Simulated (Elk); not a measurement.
# Density of states of GdZn

```cif
data_structure
_symmetry_space_group_name_H-M 'P 1'
_symmetry_Int_Tables_number 1
_cell_length_a 3.5839
_cell_length_b 3.5839
_cell_length_c 3.5839
_cell_angle_alpha 90.000
_cell_angle_beta 90.000
_cell_angle_gamma 90.000
_cell_volume 46.03
loop_
_atom_site_label
_atom_site_type_symbol
_atom_site_fract_x
_atom_site_fract_y
_atom_site_fract_z
_atom_site_occupancy
Gd1 Gd 0.00000 0.00000 0.00000 1
Zn1 Zn 0.50000 0.50000 0.50000 1
```

The runs use the primitive cell with vectors (3.584, 0.000, 0.000), (0.000, 3.584, 0.000), (0.000, 0.000, 3.584) Å, to which the k mesh refers.

Conventional cell: a = 3.584 Å, b = 3.584 Å, c = 3.584 Å, α = 90.00°, β = 90.00°, γ = 90.00°. Gd (atom 1) has 8 Zn at 3.10 Å as nearest neighbours. Around Zn (atom 2) lie 8 Gd at 3.10 Å.

Structure from Materials Project entry mp-2497 (possibly hypothetical), not relaxed further.

Where the f shell is localised, expect the real compound to differ from this run without U.

Runs of this kind can end on a higher state of the open shell or of the magnetic order, so this needn't be the ground state of the method.

No spin–orbit coupling, which matters for the heavy atoms here.

All numbers below come from DFT, PBE, all-electron APW+lo, Dirac cores, scalar-relativistic bands (Elk 11.2.3 with local patches).

The runs use a Γ-centred 8×8×8 k mesh, Fermi–Dirac smearing of 0.0816 eV, R·Kmax = 8 on the mean sphere radius, lmax = 10, spin-polarised from start moments Gd1 up, ending with a cell moment of 7.33 μB; no run of a second program bears this one out, and levels, gaps and moments can depend on Elk's basis and start.

States per eV and cell, averaged over 0.6 eV, from -7.3 to 6.4 eV, with energies (bin centres) from the Fermi level; empty bins are left out. The partial columns, the largest 3 alone, are parts inside the muffin-tin spheres by angular momentum, or the part between the spheres (interstitial), summed over atoms of an element and both spins.

```json
{"E (eV)": "-7.1", "spin-up": "6.05", "spin-down": "5.68", "Gd f": "0.02", "Zn d": "11.23", "interstitial": "0.40"}
{"E (eV)": "-6.5", "spin-up": "2.69", "spin-down": "3.00", "Gd f": "0.01", "Zn d": "5.39", "interstitial": "0.22"}
{"E (eV)": "-5.9", "spin-up": "0.13", "spin-down": "0.09", "Gd f": "0.00", "Zn d": "0.01", "interstitial": "0.12"}
{"E (eV)": "-5.3", "spin-up": "0.25", "spin-down": "0.15", "Gd f": "0.04", "Zn d": "0.01", "interstitial": "0.18"}
{"E (eV)": "-4.8", "spin-up": "8.20", "spin-down": "0.24", "Gd f": "7.75", "Zn d": "0.03", "interstitial": "0.36"}
{"E (eV)": "-4.2", "spin-up": "4.74", "spin-down": "0.56", "Gd f": "4.14", "Zn d": "0.04", "interstitial": "0.54"}
{"E (eV)": "-3.6", "spin-up": "0.35", "spin-down": "0.53", "Gd f": "0.05", "Zn d": "0.02", "interstitial": "0.37"}
{"E (eV)": "-3.0", "spin-up": "0.12", "spin-down": "0.11", "Gd f": "0.01", "Zn d": "0.00", "interstitial": "0.10"}
{"E (eV)": "-2.4", "spin-up": "0.15", "spin-down": "0.07", "Gd f": "0.00", "Zn d": "0.00", "interstitial": "0.12"}
{"E (eV)": "-1.9", "spin-up": "0.46", "spin-down": "0.17", "Gd f": "0.01", "Zn d": "0.01", "interstitial": "0.33"}
{"E (eV)": "-1.3", "spin-up": "0.87", "spin-down": "0.60", "Gd f": "0.04", "Zn d": "0.02", "interstitial": "0.76"}
{"E (eV)": "-0.7", "spin-up": "0.62", "spin-down": "0.90", "Gd f": "0.10", "Zn d": "0.03", "interstitial": "0.73"}
{"E (eV)": "-0.1", "spin-up": "1.05", "spin-down": "1.01", "Gd f": "0.45", "Zn d": "0.04", "interstitial": "0.79"}
{"E (eV)": "0.5", "spin-up": "0.39", "spin-down": "9.76", "Gd f": "8.99", "Zn d": "0.03", "interstitial": "0.61"}
{"E (eV)": "1.0", "spin-up": "0.92", "spin-down": "2.96", "Gd f": "2.14", "Zn d": "0.03", "interstitial": "0.75"}
{"E (eV)": "1.6", "spin-up": "1.00", "spin-down": "0.32", "Gd f": "0.05", "Zn d": "0.02", "interstitial": "0.49"}
{"E (eV)": "2.2", "spin-up": "0.85", "spin-down": "1.17", "Gd f": "0.10", "Zn d": "0.04", "interstitial": "0.73"}
{"E (eV)": "2.8", "spin-up": "0.90", "spin-down": "1.07", "Gd f": "0.07", "Zn d": "0.05", "interstitial": "0.69"}
{"E (eV)": "3.3", "spin-up": "0.91", "spin-down": "0.71", "Gd f": "0.04", "Zn d": "0.05", "interstitial": "0.54"}
{"E (eV)": "3.9", "spin-up": "0.47", "spin-down": "0.81", "Gd f": "0.03", "Zn d": "0.05", "interstitial": "0.40"}
{"E (eV)": "4.5", "spin-up": "0.39", "spin-down": "0.77", "Gd f": "0.02", "Zn d": "0.04", "interstitial": "0.37"}
{"E (eV)": "5.1", "spin-up": "0.60", "spin-down": "0.55", "Gd f": "0.03", "Zn d": "0.03", "interstitial": "0.34"}
{"E (eV)": "5.7", "spin-up": "0.78", "spin-down": "0.47", "Gd f": "0.03", "Zn d": "0.02", "interstitial": "0.33"}
{"E (eV)": "6.2", "spin-up": "0.78", "spin-down": "0.55", "Gd f": "0.03", "Zn d": "0.02", "interstitial": "0.33"}
```

Problem. Which of the resolved shells contributes most within 0.3 eV of the Fermi level?

Solution. Gd f, with 60 % of all states there; Gd d follows with 12 %.

Problem. Where is the centre of the filled Gd f states between -15 eV and the top of the filled states?

Solution. -4.44 eV from the Fermi level.

Timing: the Elk run behind this (2 atoms in its input) took 4 min of wall time on one thread (processor not recorded).
